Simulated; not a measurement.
# SiBr4: core levels, part 2 of 2

Wanted: core-level energies of SiBr4, as photoemission would probe them. The cell is a COD entry (perhaps calculated rather than measured). Planned: a relaxation, then core holes.

DFT, PBE, plane-wave PAW, default files, scalar-relativistic.

### Step 3. Core levels

Contents of input.yaml:

```yaml
crystal:
  lattice:
    - [10.1319, 0.0, 0.0]
    - [0.0, 6.7002, 0.0]
    - [-2.2448813154, 0.0, 9.9897738258]
  atoms:
    - { symbol: Si, position: [0.2513988701, 0.5749646669, 0.6409231436] }
    - { symbol: Si, position: [0.7486011299, 0.0749646669, 0.8590768564] }
    - { symbol: Si, position: [0.7486011299, 0.4250353331, 0.3590768564] }
    - { symbol: Si, position: [0.2513988701, 0.9250353331, 0.1409231436] }
    - { symbol: Br, position: [0.1925167887, 0.8863766184, 0.5855150974] }
    - { symbol: Br, position: [0.8074832113, 0.3863766184, 0.9144849026] }
    - { symbol: Br, position: [0.8074832113, 0.1136233816, 0.4144849026] }
    - { symbol: Br, position: [0.1925167887, 0.6136233816, 0.0855150974] }
    - { symbol: Br, position: [0.3026884007, 0.4198322387, 0.4685019251] }
    - { symbol: Br, position: [0.6973115993, 0.9198322387, 0.0314980749] }
    - { symbol: Br, position: [0.6973115993, 0.5801677613, 0.5314980749] }
    - { symbol: Br, position: [0.3026884007, 0.0801677613, 0.9685019251] }
    - { symbol: Br, position: [0.08067812, 0.4205382794, 0.6996397958] }
    - { symbol: Br, position: [0.91932188, 0.9205382794, 0.8003602042] }
    - { symbol: Br, position: [0.91932188, 0.5794617206, 0.3003602042] }
    - { symbol: Br, position: [0.08067812, 0.0794617206, 0.1996397958] }
    - { symbol: Br, position: [0.4287423925, 0.5720146976, 0.8103948884] }
    - { symbol: Br, position: [0.5712576075, 0.0720146976, 0.6896051116] }
    - { symbol: Br, position: [0.5712576075, 0.4279853024, 0.1896051116] }
    - { symbol: Br, position: [0.4287423925, 0.9279853024, 0.3103948884] }
kpoints:
  mp_grid: { grid: [2, 3, 2] }
scf:
  occupations: { method: fixed }
hamiltonian:
  xc: pbe
  pseudopotentials: { kind: paw }
output:
  forces: true
  efg: { quadrupole_moments_barn: { Br: 0.2579 }, contact_densities: true }
  core_levels: { shells: { Br: "3d", Si: "2p" }, counted_from: valence_top }
```

Command:

```console
$ dft run input.yaml --threads 1 --pin off --max-ram 3072MiB --backend cpu --events-out ev --progress --plain --runs-dir out
```

Output:

```text
Warning: RAYON_NUM_THREADS=1 ignored (pool sized by the plan → 1); use --threads N
Engine: dft, aarch64-unknown-linux-gnu
Pseudopotentials: kind: paw
Pseudopotential: Si, paw, valence charge 4, recommended cutoff 420 eV (normal), Si.paw
Pseudopotential: Br, paw, valence charge 7, recommended cutoff 420 eV (normal), Br.paw
Functional definition: PBE
  parameter kappa = 0.804
  parameter beta = 0.06672455060314922
  exchange = pbe_x(kappa = kappa, mu = beta*pi^2/3)
  correlation = pbe_c(beta = beta)
Crystal: 20 atoms, lattice volume = 678.163 Å³
Basis set: ecut = 420 eV, 13227 PW (Γ), exchange–correlation on 144×90×144 points (8 copies of the dense FFT grid, shifted against one another)
Bands: 84, of which v1, the nominal top of the filled ones, is band 64 counted from 1 (63 counted from 0)
Symmetry: 4 space group operations
Space group: P21/c (ITA 14), of the structure as read, at distance tolerance 8.8e-5 Å
k-points: 8 of 12
Non-local potential: Si, projectors of the file, l = 0: 2, l = 1: 2, l = 2: 2
Non-local potential: Br, projectors of the file, l = 0: 2, l = 1: 2, l = 2: 2
PAW form: soft (Blöchl's): semilocal exchange-correlation on the pseudo side does not see the compensation charge
PAW one-centre angular grid: Si, 110 points (default); XC on 64 Gauss nodes
PAW one-centre angular grid: Br, 110 points (default); XC on 64 Gauss nodes
Initial density: superposition of atomic densities (neutral atoms: chi_scale 0, normalization atom), corrected by the library's trained network
Initial wavefunctions: pseudopotential atomic-orbital guess
Functional: x = pbe(κ = 0.804, μ = 0.2195149727645171), c = pbe(β = 0.06672455060314922)
SCF iter   1: F=—  HF=-47090.269240 eV  |F-HF|=—  |Δ(HF+E_count)|=         —  Δρ=6.55e-4  dr2=2.17e-3  ethr=1.77e-3  ⟨swp⟩=5.6  Hψ=2962  notcnv=0  defer=131
preconditioner: auto → Resta (q_TF=auto, 2.066 Å⁻¹)  ε∞=3.2  [insulator: Δε(μ)=3.946 eV  Ē_g=10.928 eV  n_scr=96 (ndim 8)  ℏωp=16.1 eV  f_vac=0.029  ε∞_Penn≈3.2]
SCF iter   2: F=—  HF=-47090.268737 eV  |F-HF|=—  |Δ(HF+E_count)|=   5.03e-4  Δρ=3.12e-4  dr2=4.21e-4  ethr=1.70e-6  ⟨swp⟩=3.1  Hψ=1702  notcnv=0  defer=144
SCF iter   3: F=—  HF=-47090.269644 eV  |F-HF|=—  |Δ(HF+E_count)|=   9.07e-4  Δρ=9.40e-5  dr2=7.30e-5  ethr=3.29e-7  ⟨swp⟩=2.0  Hψ=929  notcnv=0  defer=64
automatic band count: iteration 3 solves 74 bands in place of 84: the levels show a gap, and the empty bands left out lie too high to hold charge; the band table lists the bands solved (type scf.n_extra_bands for more)
SCF iter   4: F=—  HF=-47090.269909 eV  |F-HF|=—  |Δ(HF+E_count)|=   2.65e-4  Δρ=2.96e-5  dr2=8.32e-6  ethr=5.71e-8  ⟨swp⟩=2.0  Hψ=838  notcnv=0  defer=58
SCF iter   5: F=—  HF=-47090.269924 eV  |F-HF|=—  |Δ(HF+E_count)|=   1.44e-5  Δρ=6.71e-6  dr2=3.88e-7  ethr=6.50e-9  ⟨swp⟩=2.0  Hψ=1008  notcnv=0  defer=59
SCF iter   6: F=-47090.269924 eV  HF=-47090.269924 eV  |F-HF|=2.51e-8  |Δ(HF+E_count)|=   8.72e-7  Δρ=1.90e-6  dr2=3.45e-8  ethr=7.81e-11  ⟨swp⟩=15.5  Hψ=3614  notcnv=0
SCF 1 converged in 6 iterations: F = -47090.269924 eV  dr2 = 3.45e-8
── core hole 1/5: 2p of Si 0 ──
── 2p of Si 0: 99.371 eV over the cell without the hole, in 9 iterations ──
── core hole 2/5: 3d of Br 4 ──
── 3d of Br 4: 66.297 eV over the cell without the hole, in 9 iterations ──
── core hole 3/5: 3d of Br 8 ──
── 3d of Br 8: 66.247 eV over the cell without the hole, in 9 iterations ──
── core hole 4/5: 3d of Br 12 ──
── 3d of Br 12: 66.260 eV over the cell without the hole, in 9 iterations ──
── core hole 5/5: 3d of Br 16 ──
── 3d of Br 16: 66.221 eV over the cell without the hole, in 9 iterations ──
SCF converged after 6 iterations
Free energy (F): -47090.269924 eV
Harris-Foulkes:  -47090.269924 eV  (|F-HF|=2.51e-8)
Internal energy: -47090.269924 eV  (E = F + TS)
E sigma→0 (E₀):  -47090.269924 eV
Fermi energy:    0.736934 eV
--- Per-component energies (eV) ---
  E_band       = -532.089450
  E_kinetic    = 2294.908771
  E_local      = -4398.030528  (includes V_loc(G=0)·N_el)
  E_nonlocal   = 1224.883065
  E_hartree    = 1188.820953
  E_xc         = -4445.051657
  E_vxc        = -1834.004445  (∫ρ·V_xc dr)
  E_paw        = -37999.124389  (= ΣΔE_a)
  E_vpaw       = -197.485693  (= ΣTr[D̂ρ^β])
  E_aug_tail   = 0.000020  (compensation charges beyond the density's cutoff)
  E_ewald      = -4956.676160
  E_smearing   = -0.000000  (= −TS)
  E_closure    = -0.000000  (closes the sum)
  Σ components = -47090.269924   (vs F -47090.269924, Δ=0.00e0)
--- Forces (eV/Å), atoms counted from 1 ---
  atom   1  Si    -0.00263484    -0.00639238    -0.00353852
  atom   2  Si     0.00263484    -0.00639238     0.00353852
  atom   3  Si     0.00263484     0.00639238     0.00353852
  atom   4  Si    -0.00263484     0.00639238    -0.00353852
  atom   5  Br    -0.00130377    -0.00354252     0.00128518
  atom   6  Br     0.00130377    -0.00354252    -0.00128518
  atom   7  Br     0.00130377     0.00354252    -0.00128518
  atom   8  Br    -0.00130377     0.00354252     0.00128518
  atom   9  Br    -0.00445443     0.00280642     0.00728999
  atom  10  Br     0.00445443     0.00280642    -0.00728999
  atom  11  Br     0.00445443    -0.00280642    -0.00728999
  atom  12  Br    -0.00445443    -0.00280642     0.00728999
  atom  13  Br     0.01000774     0.00266839    -0.00260230
  atom  14  Br    -0.01000774     0.00266839     0.00260230
  atom  15  Br    -0.01000774    -0.00266839     0.00260230
  atom  16  Br     0.01000774    -0.00266839    -0.00260230
  atom  17  Br    -0.00394019    -0.00244277    -0.00271928
  atom  18  Br     0.00394019    -0.00244277     0.00271928
  atom  19  Br     0.00394019     0.00244277     0.00271928
  atom  20  Br    -0.00394019     0.00244277    -0.00271928
  max |Σ_I F_I| component: 3.47e-18 eV/Å
--- PAW observables at the nuclei: V_zz in 10²¹ V/m², potentials from the cell's mean, atoms counted from 1 ---
  atom   1  Si V_zz =    +0.051446   η = 0.8087   by run symmetry: allowed
            electrostatic potential = -1352.185177 V   contact ρ = 12808.535439 e/Å³
  atom   2  Si V_zz =    +0.051446   η = 0.8087   by run symmetry: allowed
            electrostatic potential = -1352.185177 V   contact ρ = 12808.535439 e/Å³
  atom   3  Si V_zz =    +0.051446   η = 0.8087   by run symmetry: allowed
            electrostatic potential = -1352.185177 V   contact ρ = 12808.535439 e/Å³
  atom   4  Si V_zz =    +0.051446   η = 0.8087   by run symmetry: allowed
            electrostatic potential = -1352.185177 V   contact ρ = 12808.535439 e/Å³
  atom   5  Br V_zz =   +50.551659   η = 0.0117   by run symmetry: allowed   C_q = +315.2399 MHz
            electrostatic potential = -4903.730760 V   contact ρ = 293245.846216 e/Å³
  atom   6  Br V_zz =   +50.551659   η = 0.0117   by run symmetry: allowed   C_q = +315.2399 MHz
            electrostatic potential = -4903.730760 V   contact ρ = 293245.846216 e/Å³
  atom   7  Br V_zz =   +50.551659   η = 0.0117   by run symmetry: allowed   C_q = +315.2399 MHz
            electrostatic potential = -4903.730760 V   contact ρ = 293245.846216 e/Å³
  atom   8  Br V_zz =   +50.551659   η = 0.0117   by run symmetry: allowed   C_q = +315.2399 MHz
            electrostatic potential = -4903.730760 V   contact ρ = 293245.846216 e/Å³
  atom   9  Br V_zz =   +50.756726   η = 0.0241   by run symmetry: allowed   C_q = +316.5187 MHz
            electrostatic potential = -4903.760075 V   contact ρ = 293245.881810 e/Å³
  atom  10  Br V_zz =   +50.756726   η = 0.0241   by run symmetry: allowed   C_q = +316.5187 MHz
            electrostatic potential = -4903.760075 V   contact ρ = 293245.881810 e/Å³
  atom  11  Br V_zz =   +50.756726   η = 0.0241   by run symmetry: allowed   C_q = +316.5187 MHz
            electrostatic potential = -4903.760075 V   contact ρ = 293245.881810 e/Å³
  atom  12  Br V_zz =   +50.756726   η = 0.0241   by run symmetry: allowed   C_q = +316.5187 MHz
            electrostatic potential = -4903.760075 V   contact ρ = 293245.881810 e/Å³
  atom  13  Br V_zz =   +50.317146   η = 0.0170   by run symmetry: allowed   C_q = +313.7774 MHz
            electrostatic potential = -4903.737708 V   contact ρ = 293246.006194 e/Å³
  atom  14  Br V_zz =   +50.317146   η = 0.0170   by run symmetry: allowed   C_q = +313.7774 MHz
            electrostatic potential = -4903.737708 V   contact ρ = 293246.006194 e/Å³
  atom  15  Br V_zz =   +50.317146   η = 0.0170   by run symmetry: allowed   C_q = +313.7774 MHz
            electrostatic potential = -4903.737708 V   contact ρ = 293246.006194 e/Å³
  atom  16  Br V_zz =   +50.317146   η = 0.0170   by run symmetry: allowed   C_q = +313.7774 MHz
            electrostatic potential = -4903.737708 V   contact ρ = 293246.006194 e/Å³
  atom  17  Br V_zz =   +50.822864   η = 0.0274   by run symmetry: allowed   C_q = +316.9311 MHz
            electrostatic potential = -4903.755881 V   contact ρ = 293245.798738 e/Å³
  atom  18  Br V_zz =   +50.822864   η = 0.0274   by run symmetry: allowed   C_q = +316.9311 MHz
            electrostatic potential = -4903.755881 V   contact ρ = 293245.798738 e/Å³
  atom  19  Br V_zz =   +50.822864   η = 0.0274   by run symmetry: allowed   C_q = +316.9311 MHz
            electrostatic potential = -4903.755881 V   contact ρ = 293245.798738 e/Å³
  atom  20  Br V_zz =   +50.822864   η = 0.0274   by run symmetry: allowed   C_q = +316.9311 MHz
            electrostatic potential = -4903.755881 V   contact ρ = 293245.798738 e/Å³
--- Band table (eV; the first three rows and the last of 8) ---
  k-point 0: bands = ["-13.7928", "-13.6290", "-13.6275", "-13.5981", "-12.8228", "-12.7921", "-12.7905", "-12.7509", "-12.7421", "-12.7127", "-12.6973", "-12.6919", "-12.6910", "-12.6666", "-12.6621", "-12.6585", "-5.8817", "-5.7473", "-5.7346", "-5.7100", "-2.9177", "-2.7814", "-2.7425", "-2.6854", "-2.6778", "-2.6397", "-2.6050", "-2.5636", "-2.5620", "-2.5452", "-2.4382", "-2.3406", "-1.0891", "-1.0339", "-0.9512", "-0.8810", "-0.8713", "-0.7637", "-0.7032", "-0.6776", "-0.5929", "-0.4905", "-0.3866", "-0.2878", "-0.2783", "-0.1984", "-0.1845", "-0.1758", "-0.0905", "0.0035", "0.0047", "0.1952", "0.2210", "0.3130", "0.3530", "0.3675", "0.3732", "0.3768", "0.4894", "0.5077", "0.5289", "0.6097", "0.6158", "0.6462", "4.6823", "4.9670", "5.0695", "5.1136", "6.3839", "6.3984", "6.4240", "6.5049", "6.5847", "6.6423"]
  k-point 1: bands = ["-13.7233", "-13.7233", "-13.6068", "-13.6068", "-12.7981", "-12.7981", "-12.7509", "-12.7509", "-12.7109", "-12.7109", "-12.7085", "-12.7085", "-12.6873", "-12.6873", "-12.6771", "-12.6771", "-5.8175", "-5.8175", "-5.7200", "-5.7200", "-2.8533", "-2.8533", "-2.7476", "-2.7476", "-2.6750", "-2.6750", "-2.5905", "-2.5905", "-2.5018", "-2.5018", "-2.4073", "-2.4073", "-1.0182", "-1.0182", "-0.9351", "-0.9351", "-0.8051", "-0.8051", "-0.6260", "-0.6260", "-0.5574", "-0.5574", "-0.3392", "-0.3392", "-0.2398", "-0.2398", "-0.1183", "-0.1183", "-0.0397", "-0.0397", "0.1549", "0.1549", "0.1868", "0.1868", "0.3113", "0.3113", "0.4076", "0.4076", "0.4729", "0.4729", "0.5060", "0.5060", "0.6013", "0.6013", "4.9709", "4.9709", "5.0716", "5.0716", "6.3964", "6.3964", "6.4473", "6.4473", "6.6400", "6.6400"]
  k-point 2: bands = ["-13.7240", "-13.6238", "-13.6042", "-13.6016", "-12.8096", "-12.7890", "-12.7756", "-12.7695", "-12.7638", "-12.7419", "-12.7365", "-12.7203", "-12.7143", "-12.6689", "-12.6663", "-12.6656", "-5.8053", "-5.7222", "-5.7206", "-5.7085", "-2.8323", "-2.7470", "-2.7333", "-2.6748", "-2.6609", "-2.5897", "-2.5850", "-2.5419", "-2.5358", "-2.5037", "-2.4449", "-2.3593", "-1.0930", "-1.0828", "-1.0264", "-0.9510", "-0.9135", "-0.7997", "-0.6619", "-0.5560", "-0.5538", "-0.5230", "-0.4334", "-0.4067", "-0.3842", "-0.2918", "-0.2146", "-0.1493", "-0.0120", "0.0047", "0.0224", "0.1889", "0.2771", "0.2785", "0.3106", "0.3459", "0.3956", "0.4123", "0.4530", "0.4845", "0.5370", "0.5390", "0.6193", "0.6677", "4.9198", "4.9291", "5.0196", "5.1069", "6.3770", "6.4247", "6.4872", "6.5647", "6.5884", "6.6246"]
  k-point 7: bands = ["-13.6578", "-13.6578", "-13.6217", "-13.6217", "-12.8117", "-12.8117", "-12.7936", "-12.7936", "-12.7266", "-12.7266", "-12.7220", "-12.7220", "-12.6904", "-12.6904", "-12.6628", "-12.6628", "-5.7550", "-5.7550", "-5.7311", "-5.7311", "-2.7743", "-2.7743", "-2.6680", "-2.6680", "-2.6452", "-2.6452", "-2.5935", "-2.5935", "-2.4903", "-2.4903", "-2.4424", "-2.4424", "-1.0111", "-1.0111", "-0.9218", "-0.9218", "-0.8402", "-0.8402", "-0.7348", "-0.7348", "-0.5969", "-0.5969", "-0.4666", "-0.4666", "-0.2147", "-0.2147", "-0.1535", "-0.1535", "-0.0089", "-0.0089", "0.0933", "0.0933", "0.1967", "0.1967", "0.3243", "0.3243", "0.4163", "0.4163", "0.4847", "0.4847", "0.5491", "0.5491", "0.6324", "0.6324", "4.9684", "4.9684", "5.0916", "5.0916", "6.3641", "6.3641", "6.4729", "6.4729", "6.5512", "6.5512"]
--- Core levels from the valence top, as differences alone (as output.core_levels.counted_from types it; a hole's nearest image at 6.7 Å) ---
  the holes have spin, beside a run without
  atom         alike  shell      binding/eV   shift/eV difference/eV images/eV   SCF
  Si 0             4     2p               –     +0.000        99.371         –     9
  Br 4             4     3d               –     +0.000        66.297         –     9
  Br 8             4     3d               –     -0.050        66.247         –     9
  Br 12            4     3d               –     -0.037        66.260         –     9
  Br 16            4     3d               –     -0.076        66.221         –     9
  the dataset of Si with a 2p hole: scattering error 0.000 eV (0.000 eV in the local channel); free atom: scalar-relativistic, large and small components
  the two lines of Si's 2p: 2p1/2 +0.408 eV and 2p3/2 -0.204 eV off its levels, 1 : 2 in strength
  the dataset of Br with a 3d hole: scattering error 0.012 eV (0.002 eV in the local channel); free atom: scalar-relativistic, large and small components
  the two lines of Br's 3d: 3d3/2 +0.616 eV and 3d5/2 -0.411 eV off its levels, 2 : 3 in strength
  the highest filled level without a hole stands at 0.7369 eV, at the point (-0.5000, 0.0000, 0.0000)
  the images' leading term is +2.1987 eV over the dielectric constant and drops out of the shifts between sites that screen alike; how each hole's potential is aligned does not: type output.core_levels.eps_inf
```

It took 12 min on 1 thread of Arm Neoverse V1, shared host; peak memory 1.3 GiB.

No binding energies here: the differences lack image correction and alignment, and only shifts within an element count.

```csv
atom,shell,alike,difference (eV),shift (eV)
Si 1,2p,4,99.37,+0.00
Br 5,3d,4,66.30,+0.00
Br 9,3d,4,66.25,-0.05
Br 13,3d,4,66.26,-0.04
Br 17,3d,4,66.22,-0.08
```

### Step 4. Results

This closing draws on all 2 parts.

| quantity | value |
| --- | --- |
| Si 2p energy difference, uncorrected (weighted centre of the two lines) | 99.37 eV; offsets 2p1/2 +0.41 eV, 2p3/2 -0.20 eV |
| Br 3d energy difference, uncorrected (weighted centre of the two lines) | 66.22 to 66.30 eV; offsets 3d3/2 +0.62 eV, 3d5/2 -0.41 eV |
| state (step 2) | gap on the mesh 3.97 eV, largest force 0.010 eV/Å, pressure 1.1 GPa |
| V_zz by site, step 2 (10²¹ V/m²) | Si 0.052, Br5 50.6, Br9 50.8, Br13 50.3, Br17 50.8 |
| largest C_Q in size, step 2 | 317 MHz, ⁸¹Br at Br17 |

The 4 Br holes spread over 0.08 eV, which a laboratory spectrometer would hardly resolve. Without image correction and alignment these are not binding energies. Shifts between sites are more reliable than absolute values, which at this level can be off by an eV or more. Multiplets and satellites aren't calculated. A hole's nearest image is 6.7 Å away in this 20-atom cell. The largest gradient sits at Br17 (1 Si at 2.21 Å).

The gaps are Kohn-Sham values of a semilocal functional, not quasiparticle or optical gaps. Such gaps usually fall short of the measured ones.
